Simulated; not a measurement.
Run this with the Python package of the program (0.2.0) and show what comes out.

`plan_rbticl3.py`:
```python
import warnings

import dft as az

warnings.simplefilter("ignore", az.DeckWarning)

cell = (
    az.Lattice.of((3.61560542, -6.2629325, 0.0), (3.61560542, 6.2629325, 0.0), (-0.02305339, 0.0, 5.70579818))
    .atom("Rb", (0.66661664, 0.33338336, 0.75))
    .atom("Rb", (0.33338336, 0.66661664, 0.25))
    .atom("Ti", (0.0, 0.0, 0.5))
    .atom("Ti", (0.0, 0.0, 0.0))
    .atom("Cl", (0.83493372, 0.16506628, 0.25))
    .atom("Cl", (0.16516048, 0.3304378, 0.74901511))
    .atom("Cl", (0.6695622, 0.83483952, 0.75098489))
    .atom("Cl", (0.3304378, 0.16516048, 0.24901511))
    .atom("Cl", (0.16506628, 0.83493372, 0.75))
    .atom("Cl", (0.83483952, 0.6695622, 0.25098489))
)

base = (
    cell.calculation()
    .functional("r2SCAN", dispersion="d4")
    .pseudopotentials("paw")
    .kpoints(4, 4, 4)
    .occupations("cold", width=0.05)
)
session = base.session()
print("features:", ", ".join(session.active_features))
print("SCF threshold (eV):", session.dr2_threshold)
planned = session.plan(dry_run=True)
told = planned.describe()
for name in ("ecut_ev", "ecutrho_ev", "n_bands", "nominal_top_band", "n_pw_range", "fft_dense", "fft_smooth", "n_sym_ops", "cell_volume_ang3"):
    print(f"{name:18s} {told[name]}")
print("irreducible k-points and weights")
for k, weight in zip(told.kpoints_frac, told.kweights):
    print(f"  {k[0]:8.4f} {k[1]:8.4f} {k[2]:8.4f}  {weight:.5f}")
```

Output of `python plan_rbticl3.py`:
```text
features: FinerXcGrid, AnyPaw, Paw, Mgga, R2scan, PairwiseDispersion, FractionalOccupations, ColdSmearing
SCF threshold (eV): 1e-07
ecut_ev            500.0
ecutrho_ev         2000.0
n_bands            52
nominal_top_band   42
n_pw_range         [6542, 6584]
fft_dense          [54, 54, 45]
fft_smooth         [54, 54, 45]
n_sym_ops          4
cell_volume_ang3   258.40752805987626
irreducible k-points and weights
    0.0000   0.0000   0.0000  0.01562
    0.0000   0.0000   0.2500  0.03125
    0.0000   0.0000  -0.5000  0.01562
    0.0000   0.2500   0.0000  0.06250
    0.0000   0.2500   0.2500  0.06250
    0.0000   0.2500  -0.5000  0.06250
    0.0000   0.2500  -0.2500  0.06250
    0.0000  -0.5000   0.0000  0.03125
    0.0000  -0.5000   0.2500  0.06250
    0.0000  -0.5000  -0.5000  0.03125
    0.2500   0.2500   0.0000  0.03125
    0.2500   0.2500   0.2500  0.03125
    0.2500   0.2500  -0.5000  0.03125
    0.2500   0.2500  -0.2500  0.03125
    0.2500  -0.5000   0.0000  0.06250
    0.2500  -0.5000   0.2500  0.06250
    0.2500  -0.5000  -0.5000  0.06250
    0.2500  -0.5000  -0.2500  0.06250
    0.2500  -0.2500   0.0000  0.03125
    0.2500  -0.2500   0.2500  0.06250
    0.2500  -0.2500  -0.5000  0.03125
   -0.5000  -0.5000   0.0000  0.01562
   -0.5000  -0.5000   0.2500  0.03125
   -0.5000  -0.5000  -0.5000  0.01562
```

The structure comes from a database and needn't be a stable phase.

Cost: the run behind this (10 atoms in its input) took 1.1 s (wall time) on one thread of Arm Neoverse V1. The host was shared, so the time is rough. The program was a development build.
